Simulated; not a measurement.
MnNi: frozen-core PAW against all-electron methods

```
CELL_PARAMETERS angstrom
2.89060 0.00000 0.00000
0.00000 2.89060 0.00000
0.00000 0.00000 2.98000
ATOMIC_POSITIONS crystal
Mn 0.00000 0.00000 0.00000
Ni 0.50000 0.50000 0.50000
```

Atom numbers follow the list: Mn1, Ni2.

The geometry is COD entry 1523523, unchecked; take it as a test cell. The listed cell was then made from it by scaling, straining or moving an atom.

The magnetic state is the one reached from the start moments; no search over orders was made, so it needn't be the ground state.

Methods: DFT, PBE, PAW with the program's default frozen-core files, scalar-relativistic; DFT, PBE, all-electron LAPW, scalar-relativistic.

For PAW: a Γ-centred 14×14×14 k mesh, Fermi–Dirac smearing of 0.08 eV, cutoff 420 eV, spin-polarised from start moments Mn1 4, Ni2 1.5 μB. LAPW targets a basis error of 0.5 meV/atom. The runs share mesh, smearing and spin set-up. Plane-wave (PAW) pressures include the program's estimate of the Pulay term.

Stress and pressure are positive in compression.

The change that made this cell: x and y strained by -3 %, z held.

PAW results:

```json
{"quantity": "pressure (GPa)", "PAW": "-0.25"}
{"quantity": "stress xx (GPa)", "PAW": "-0.20"}
{"quantity": "stress zz (GPa)", "PAW": "-0.34"}
{"quantity": "moment of the cell (μB)", "PAW": "4.386"}
```

What does full-potential LAPW give for the same quantities?


| quantity | LAPW |
| --- | --- |
| pressure (GPa) | -0.26 |
| stress xx (GPa) | -0.22 |
| stress zz (GPa) | -0.34 |
| moment of the cell (μB) | 4.389 |

Cost: of two timed runs behind this (inputs of 2 atoms), the shorter took 32 s of wall time and the longer 2.8 min, on one thread (processor not recorded). The program was a development build.
